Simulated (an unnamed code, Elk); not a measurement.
## AgBr at several volumes, all electrons

```yaml
crystal:
  lattice:
    - [0.00000, 2.88605, 2.88605]
    - [2.88605, 0.00000, 2.88605]
    - [2.88605, 2.88605, 0.00000]
  atoms:
    - { symbol: Ag, position: [0.50000, 0.50000, 0.50000] }
    - { symbol: Br, position: [0.00000, 0.00000, 0.00000] }
```

Atoms are numbered in the order listed.

The cell is COD entry 9011682, as deposited and not checked against the literature; nothing was relaxed.

Method: DFT, PBE, all-electron APW+lo, Dirac cores, scalar-relativistic bands (Elk 11.2.3 with local patches).

Settings: a Γ-centred 7×7×7 k mesh, Fermi–Dirac smearing of 0.0136 eV, R·Kmax = 8 on the mean sphere radius, lmax = 10, no spin polarisation; the unnamed code's LAPW agrees with Elk's plain run of this crystal within 0.15 eV in the gap (where the two part, Elk's levels and gaps are left out).

Sphere radii are held at Ag 2.60, Br 2.40 bohr in all runs.

```json
{"run": "V/V(cell) = 0.94", "gap on the k mesh (eV)": "0.74", "sphere charge Ag1 (e)": "45.840", "sphere charge Br2 (e)": "33.505"}
{"run": "V/V(cell) = 0.96", "gap on the k mesh (eV)": "0.74", "sphere charge Ag1 (e)": "45.821", "sphere charge Br2 (e)": "33.495"}
{"run": "V/V(cell) = 0.98", "gap on the k mesh (eV)": "0.74", "sphere charge Ag1 (e)": "45.804", "sphere charge Br2 (e)": "33.486"}
{"run": "V/V(cell) = 0.99", "gap on the k mesh (eV)": "0.74", "sphere charge Ag1 (e)": "45.796", "sphere charge Br2 (e)": "33.482"}
{"run": "V/V(cell) = 1", "gap on the k mesh (eV)": "0.74", "sphere charge Ag1 (e)": "45.788", "sphere charge Br2 (e)": "33.477"}
{"run": "V/V(cell) = 1.01", "gap on the k mesh (eV)": "0.74", "sphere charge Ag1 (e)": "45.781", "sphere charge Br2 (e)": "33.473"}
{"run": "V/V(cell) = 1.02", "gap on the k mesh (eV)": "0.74", "sphere charge Ag1 (e)": "45.774", "sphere charge Br2 (e)": "33.470"}
{"run": "V/V(cell) = 1.04", "gap on the k mesh (eV)": "0.75", "sphere charge Ag1 (e)": "45.760", "sphere charge Br2 (e)": "33.462"}
{"run": "V/V(cell) = 1.06", "gap on the k mesh (eV)": "0.76", "sphere charge Ag1 (e)": "45.748", "sphere charge Br2 (e)": "33.456"}
```

Wall-clock with 2 atoms in the input: unnamed code, 16 s, on one thread of Arm Neoverse N1 or Arm Neoverse V1 (where recorded). Time covers all that its run computed. Some hosts were shared, and the unnamed code was a development build.
